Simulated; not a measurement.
# A relaxed cell of RhPb2 against its rivals

Atoms and cell were relaxed at zero pressure (9.1 % in volume from the start). The relaxed cell:

```
Rh Pb
1.0
    -3.40168    3.40168    2.96704
     3.40168   -3.40168    2.96704
     3.40168    3.40168   -2.96704
Rh Pb
2 4
Direct
  0.25000 0.25000 0.00000
  0.75000 0.75000 0.00000
  0.66582 0.16582 0.83164
  0.16582 0.33418 0.50000
  0.33418 0.83418 0.16836
  0.83418 0.66582 0.50000
```

Space group I4/mcm (No. 140); conventional cell a = 6.803 Å, b = 6.803 Å, c = 5.934 Å, α = 90.00°, β = 90.00°, γ = 90.00°.

Method: PBE, PAW datasets, plane waves to 420 eV, 7×7×7 Γ-centred mesh, fermi-dirac occupations of width 0.100 eV. Spin: none; no U, no spin-orbit coupling.

Task: Where does it lie against the elements?

Result: -0.053 eV an atom at 0 K against the elements' lowest computed crystals and the free molecules of gases, with no empirical correction.

Task: Does it lie on the convex hull?

Result: Among the phases that we computed and relaxed alike, the lowest mixture with other formulas is 33 % Pb + 67 % RhPb (shares of atoms). The cell lies 9 meV an atom below it, too near to call.

The start was: a database entry at a slightly scaled volume.

Caveats: differences under 20 meV an atom lie within the error of meshes and cutoff; no moments were allowed, so a magnetic state may lie lower; the relaxation keeps the start's symmetry, so a distorted cell may lie lower; no spin-orbit coupling, which can move compounds of heavy elements by tens of meV.

Cost: the run behind this (6 atoms in its input) took 72 s on 2 threads of Arm Neoverse V1, with a peak memory of 0.57 GiB. The command was `dft run input.yaml --threads 2 --pin off --max-ram 3584MiB --backend cpu --events-out ev --progress --plain --runs-dir out`. The host was shared, and the program was a development build.
